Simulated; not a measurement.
AlCo (Pm-3m), ideal shear of a crystal plane

These are results of an electronic-structure code, DFT PBEsol, scalar-relativistic, plane waves, PAW, not measurements. Settings: plane waves to 420 eV, k-mesh 21×21×7 (Γ-centred), Gaussian smearing 0.15 eV. No spin polarisation. A magnetic state may lie lower. Energies are free energies at this smearing, counted from the undisturbed cell; pressure is positive in compression.

Zero of the scan (relaxed at this level; it needn't be the usual structure):

```
Al Co
1.0
     0.00000   -2.82259    0.00000
     0.00000    0.00000   -2.82259
     8.46776    0.00000    0.00000
Al Co
3 3
Direct
  0.00000 0.00000 0.24998
  0.00000 0.00000 0.58332
  0.00000 0.00000 0.91665
  0.50000 0.50000 0.08332
  0.50000 0.50000 0.41665
  0.50000 0.50000 0.74998
```

The cut lies on the cell's a–b face, a (1 0 0) plane (indices in the standard cell, whose axes needn't be the Cartesian ones shown) of area 7.97 Å², between layers 1.41 Å apart. Vector c is tilted by f times 1·a + 0·b (length 2.823 Å) with the atoms' Cartesian places fixed: one unrelaxed fault a cell. The traction is dγ/du, the slope of γ against the slip u in Å. Some rows repeat others by symmetry and weren't run.

```csv
f,γ (mJ/m²),traction (GPa)
0.0000,0,0.0
0.1000,366,25.5
0.2000,1391,45.6
0.3000,2802,51.2
0.4000,4069,34.7
0.5000,4584,0.0
0.6000,4069,-34.7
0.7000,2802,-51.2
0.8000,1391,-45.6
0.9000,366,-25.5
```

Read off the first barrier and the stress needed to climb it, and compare with Frenkel's sinusoid.

The first sampled maximum lies at f = 0.500, a slip of 1.41 Å, with γ ≈ 4584 mJ/m², which stands in for the unstable fault energy γ_us, and the steepest sampled slope before it is 51.2 GPa. A sinusoid γ = γ_us sin²(πu/λ) with its maximum there has λ = 2.82 Å and a largest slope πγ_us/λ = 51.0 GPa (1 mJ/m² per Å = 0.01 GPa).

Is there a metastable fault on this line?

Apart from points where γ returns to about zero, no local minimum shows among the samples, so at this sampling the line offers no fault for a dislocation to split on; a fault can still lie off the line.

The cut is rigid; relaxing the faces lowers these energies and usually the stresses.

In a metal these slopes depend on the k mesh and the smearing.

Cost: 6 runs of about 26 core-minutes in all, on Arm Neoverse N1 (shared hosts).